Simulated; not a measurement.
A crystal relaxed with r2SCAN+rVV10 in a PAW code has space group P2_1/m (No. 11) and a = 5.457 Å, b = 3.764 Å, c = 9.480 Å, β = 97.6°.

```json
{"atom": "Xx", "site": "2e", "x": "0.2856", "y": "0.2500", "z": "0.6563"}
{"atom": "Se", "site": "2e", "x": "0.7631", "y": "0.2500", "z": "0.5548"}
{"atom": "Se", "site": "2e", "x": "0.4564", "y": "0.2500", "z": "0.1734"}
{"atom": "Se", "site": "2e", "x": "0.8850", "y": "0.2500", "z": "0.1678"}
```

The r2SCAN gap is indirect, 0.66 eV (k = (-0.104, 0, 0.016) to Y₂), below the direct gap of 0.94 eV at Y₂. HSE06 gives an indirect gap of 1.09 eV, from k = (-0.104, 0, 0.016) to Y₂; the least direct gap is 1.42 eV at B. With PBE the valence top lies at Y₂–Γ (0.80 of the way from Y₂) and the conduction bottom at Y₂, 0.39 eV higher; the smallest vertical gap, at Y₂, is 0.68 eV. Meshes: r2SCAN 6×8×4, HSE06 4×4×2, PBE 6×8×4.

Q: Which element is Xx?
A. Sn
B. Ti
C. Zr
D. Hf

A: C. Xx is Zr: an 8-atom cell of ZrSe3 started from a crystallographic database. Zr has 8 Se at 2.73–2.90 Å; Se has 4 Zr at 2.73–2.90 Å; Se has 1 Se at 2.35 Å and 2 Zr at 2.74 Å; Se has 1 Se at 2.35 Å and 2 Zr at 2.76 Å.

Spin-unpolarised throughout; all numbers are computed.

The runs are scalar-relativistic, without spin-orbit coupling.

Where an edge lies off the special points, it is a point of the mesh or the k point where a search put PBE's edge or least direct gap, reused for the other functionals, whose own edges may lie a little apart; PBE's own value is read along its path and can be a few hundredths of an eV high.

Coordinates of k points refer to the reciprocal vectors of the primitive cell of the runs.

The meshes of the hybrids are coarse, so their gaps aren't converged to the digits shown.

Run times: 7 timed runs behind this (inputs of 8 atoms) took 17 s to 3.5 min of wall time each (median 61 s), on 4 threads of Arm Neoverse V1. Of these: PBE band structure, 27 s; r2SCAN single point, 36 s; r2SCAN+rVV10 relaxation, 2.8 min; HSE06 single point, 3.5 min. Launch command: `dft run input.yaml --threads 4 --pin off --max-ram 7372MiB --backend cpu --events-out ev --progress --plain --runs-dir out`. This isn't a like-for-like benchmark. The hosts were shared with other jobs. The program was a development build.
